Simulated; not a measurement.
Input for the program (plane-wave DFT, PAW):

```yaml
crystal:
  lattice:
    - [3.7698433276, 0.0, 0.0]
    - [0.0, 3.7698433276, 0.0]
    - [0.0, 0.0, 3.7698433276]
  atoms:
    - { symbol: Ti, position: [0.0, 0.0, 0.0] }
    - { symbol: Rh, position: [0.0, 0.5, 0.5] }
    - { symbol: Rh, position: [0.5, 0.0, 0.5] }
    - { symbol: Rh, position: [0.5, 0.5, 0.0] }
basis:
  ecutwfc: 420
kpoints:
  mp_grid: { grid: [12, 12, 12] }
hamiltonian:
  xc: pbe
scf:
  occupations: { method: gaussian, width: 0.1 }
output:
  forces: true
  stress: true
  eigenvalues: true
```

Run as
```bash
dft run input.yaml --threads 1 --pin off --max-ram 2560MiB --backend cpu --events-out ev --progress --plain --runs-dir out
```

Method: DFT PBE, scalar-relativistic, plane waves, PAW.

Abridged output:

```
Pseudopotentials: kind: paw
Pseudopotential: Ti, paw, valence charge 12, recommended cutoff 420 eV (normal)
Pseudopotential: Rh, paw, valence charge 17, recommended cutoff 420 eV (normal)
Functional definition: PBE
Crystal: 4 atoms, lattice volume = 53.576 Å³
Basis set: ecut = 420 eV, 1021 PW (Γ), exchange–correlation on 54×54×54 points (8 copies of the dense FFT grid, shifted against one another)
Bands: 38, of which v1, the nominal top of the filled ones, is band 32 counted from 1 (31 counted from 0)
Symmetry: 48 space group operations
Space group: Pm-3m (ITA 221), of the structure as read, at distance tolerance 3.8e-5 Å
k-points: 84 of 1728
Initial density: superposition of atomic densities (neutral atoms: chi_scale 0, normalization atom), corrected by the library's trained network
Initial wavefunctions: pseudopotential atomic-orbital guess
Functional: x = pbe(κ = 0.804, μ = 0.21951497), c = pbe(β = 0.06672455)
SCF iter   1: F=—  HF=-21710.686109 eV  |F-HF|=—  |Δ(HF+E_count)|=         —  Δρ=9.44e-3  dr2=3.56e-2  ethr=1.77e-3  ⟨swp⟩=4.9  Hψ=9897  notcnv=0
SCF iter   2: F=—  HF=-21710.686754 eV  |F-HF|=—  |Δ(HF+E_count)|=   6.45e-4  Δρ=5.00e-3  dr2=1.11e-2  ethr=5.64e-5  ⟨swp⟩=1.2  Hψ=3880  notcnv=0
SCF iter   3: F=—  HF=-21710.685813 eV  |F-HF|=—  |Δ(HF+E_count)|=   9.41e-4  Δρ=5.20e-4  dr2=1.17e-4  ethr=1.76e-5  ⟨swp⟩=1.9  Hψ=3341  notcnv=0
SCF iter   4: F=—  HF=-21710.685809 eV  |F-HF|=—  |Δ(HF+E_count)|=   3.93e-6  Δρ=1.49e-4  dr2=9.57e-6  ethr=1.86e-7  ⟨swp⟩=2.0  Hψ=4363  notcnv=0
SCF iter   5: F=—  HF=-21710.685723 eV  |F-HF|=—  |Δ(HF+E_count)|=   8.60e-5  Δρ=4.25e-5  dr2=7.45e-7  ethr=1.52e-8  ⟨swp⟩=2.8  Hψ=5609  notcnv=0
SCF iter   6: F=-21710.685723 eV  HF=-21710.685723 eV  |F-HF|=1.90e-8  |Δ(HF+E_count)|=   9.30e-8  Δρ=1.13e-5  dr2=6.68e-8  ethr=1.59e-10  ⟨swp⟩=7.0  Hψ=11998  notcnv=0
SCF 1 converged in 6 iterations: F = -21710.685723 eV  dr2 = 6.68e-8
SCF converged after 6 iterations
Free energy (F): -21710.685723 eV
Harris-Foulkes:  -21710.685723 eV  (|F-HF|=1.90e-8)
Internal energy: -21710.668937 eV  (E = F + TS)
E sigma→0 (E₀):  -21710.677330 eV
Entropy (-TS):   -0.016786 eV (-4.197 meV/atom)
Fermi energy:    21.625675 eV
--- Per-component energies (eV) ---
  E_band       = -345.675494
  E_kinetic    = 2002.710203
  E_local      = -5405.630462  (includes V_loc(G=0)·N_el)
  E_nonlocal   = 1069.993502
  E_hartree    = 1967.948301
  E_xc         = -768.125058
  E_vxc        = -964.380944  (∫ρ·V_xc dr)
  E_paw        = -11808.303729  (= ΣΔE_a)
  E_vpaw       = -984.259349  (= ΣTr[D̂ρ^β])
  E_aug_tail   = 0.002596  (compensation charges beyond the density's cutoff)
  E_ewald      = -8769.264290
  E_smearing   = -0.016786  (= −TS)
--- Forces (eV/Å), atoms counted from 1 ---
  atom   1  Ti     0.00000000     0.00000000     0.00000000
  atom   2  Rh     0.00000000     0.00000000     0.00000000
  atom   3  Rh     0.00000000     0.00000000     0.00000000
  atom   4  Rh     0.00000000     0.00000000     0.00000000
--- Stress (GPa, compression-positive) ---
       16.537885       0.000000       0.000000
        0.000000      16.537885       0.000000
        0.000000       0.000000      16.537885
  P = ⅓ Tr σ = 16.5379 GPa (165.379 kbar)
--- Band table (eV; the first three rows and the last of 84) ---
  k-point 0: bands = ["-56.8882", "-56.7605", "-56.7605", "-35.2128", "-25.0073", "-25.0073", "-25.0073", "-24.6759", "-24.6759", "-24.6759", "-24.4612", "-24.4612", "-24.4612", "-11.4691", "-11.4691", "-11.4691", "14.0591", "15.5152", "15.9361", "15.9361", "16.2152", "16.2152", "16.2152", "19.4156", "19.4156", "19.4156", "21.3949", "21.3949", "22.5109", "23.0283", "23.0283", "23.0283", "24.4298", "24.4298", "25.1118", "25.1118", "25.1118", "25.3863"]
  k-point 1: bands = ["-56.8862", "-56.7624", "-56.7604", "-35.2129", "-25.0019", "-25.0019", "-24.9984", "-24.6776", "-24.6776", "-24.6766", "-24.4708", "-24.4651", "-24.4651", "-11.4724", "-11.4699", "-11.4699", "14.1551", "15.5785", "15.9837", "16.0119", "16.2524", "16.2774", "16.2774", "19.3545", "19.4504", "19.4504", "21.3167", "21.4086", "22.4319", "22.6876", "22.6876", "23.0286", "24.2895", "24.3770", "24.6071", "24.6071", "25.0930", "25.1086"]
  k-point 2: bands = ["-56.8806", "-56.7680", "-56.7604", "-35.2132", "-24.9864", "-24.9864", "-24.9725", "-24.6827", "-24.6827", "-24.6782", "-24.4989", "-24.4758", "-24.4758", "-11.4814", "-11.4721", "-11.4721", "14.4360", "15.7611", "16.1181", "16.2324", "16.3613", "16.4626", "16.4626", "19.1809", "19.5467", "19.5467", "21.0932", "21.4442", "21.9327", "21.9327", "22.1982", "23.0292", "23.7242", "24.1330", "24.1330", "24.2372", "24.5446", "25.1003"]
  k-point 83: bands = ["-56.8023", "-56.8023", "-56.8023", "-35.2099", "-25.1692", "-24.9706", "-24.9706", "-24.9706", "-24.4904", "-24.4904", "-24.4904", "-24.4724", "-24.4724", "-11.4837", "-11.4837", "-11.4837", "15.9680", "16.0552", "16.0552", "16.0552", "18.6134", "18.6134", "18.6134", "19.4018", "19.4018", "19.4018", "19.9550", "19.9550", "22.5685", "22.5685", "22.5685", "22.6543", "22.7619", "22.7619", "22.7619", "24.2916", "24.2916", "24.2916"]
```

Self-consistency was reached.

It took 3.9 s on 1 thread of Intel(R) Xeon(R) Platinum 8559C (Emerald Rapids) (shared host), peak memory 0.46 GiB.